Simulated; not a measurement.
**SnPt3: equation of state with LDA**

SnPt3:

```
CELL_PARAMETERS angstrom
4.00000 0.00000 0.00000
0.00000 4.00000 0.00000
0.00000 0.00000 4.00000
ATOMIC_POSITIONS crystal
Pt 0.50000 0.50000 0.00000
Pt 0.50000 0.00000 0.50000
Pt 0.00000 0.50000 0.50000
Sn 0.00000 0.00000 0.00000
```

```
Program             : unnamed code
Task                : equation of state
Functional          : LDA
Potentials or basis : built-in PAW
Cutoff              : 420 eV
Density cutoff      : 1680 eV
k mesh              : 7 × 7 × 7
Occupations         : fermi-dirac, width 0.05 eV
Spin                : no spin polarisation
```

```
Equilibrium volume                      : 15.76 Å³/atom
Bulk modulus                            : 245 GPa
Pressure derivative of the bulk modulus : 5.4
```

Energy against volume, from the lowest point:
```
volume (Å³/atom)  energy (meV/atom)
          15.040              27.23
          15.360               7.77
          15.680               0.00
          16.000               2.48
          16.320              14.01
          16.640              33.47
          16.960              59.86
```

All runs of the series together: 5.9 s on 2 threads of Intel(R) Xeon(R) 6975P-C (Granite Rapids), on a shared host.

Spin-orbit coupling is left out, which matters for the levels of Pt. Zero-point motion and thermal expansion aren't in these numbers.
